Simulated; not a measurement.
ScO₂H (R-3m) from a database of computed structures, relaxed with r2SCAN+rVV10, was run under altered settings. All numbers are computed, without spin polarisation but where a row says otherwise.

```
CELL_PARAMETERS angstrom
1.60162 0.92469 4.47319
-1.60162 0.92469 4.47319
0.00000 -1.84939 4.47319
ATOMIC_POSITIONS crystal
Sc 0.00000 0.00000 0.00000
H 0.50000 0.50000 0.50000
O 0.58979 0.58979 0.58979
O 0.41021 0.41021 0.41021
```

The base run's other keys:
```yaml
kpoints:
  mp_grid: { grid: [4, 4, 4] }
hamiltonian:
  xc: hse06
scf:
  occupations: { method: fixed }
  n_extra_bands: 5
```

It takes 13 iterations with 789 plane waves at 420 eV and 13 k points, and leaves a mean stress of +0.39 GPa. The gap over this mesh is 5.948 eV. It ran on 4 threads of Arm Neoverse N1, with other jobs on the host.

Outcomes, with energy and stress as changes against the base:
```csv
setting,outcome,ΔF (meV/atom),Δ mean stress (GPa),gap on the mesh (eV),iterations,wall time
hamiltonian.xc: pbe0,converged,–,0.0,6.711,13,11 s
"PBE hybrid, exx coeff 0.2, omega 0.3 1/Å",converged,–,+0.9,5.374,12,11 s
hamiltonian.xc: lc_wpbe,converged,–,-0.2,11.564,17,15 s
basis.ecutwfc: 300,"converged, warned",+220,+0.1,5.954,17,8.6 s
```
A dash marks a value that wasn't obtained or can't be compared. Stress is positive in compression. The base took 11 s.

- hamiltonian.xc: pbe0. The mean stress moves by 0.0 GPa and the gap on the mesh by +0.762 eV (to 6.711). It's another functional on the same cell, so totals aren't comparable.
- PBE hybrid, exx coeff 0.2, omega 0.3 1/Å. That is 20 % exact exchange, screened with ω = 0.3 1/Å, against HSE06's 25 % screened at 0.208 1/Å. The mean stress moves by +0.9 GPa and the gap on the mesh by -0.575 eV (to 5.374). Totals of different functionals aren't comparable.
- hamiltonian.xc: lc_wpbe. The mean stress moves by -0.2 GPa and the gap on the mesh by +5.615 eV (to 11.564). It's another functional on the same cell, so totals aren't comparable.
- basis.ecutwfc: 300. 469 plane waves in place of 789. The free energy moves by +220 meV an atom, the mean stress by +0.1 GPa (single components by up to 0.9) and the gap on the mesh by +0.005 eV (to 5.954). The basis is too small: these are errors of the cutoff. Warned: cutoff below recommended.

The stress of a hybrid is loosely converged in these runs.

The meshes of the hybrids are coarse, so their gaps aren't converged to the digits shown.
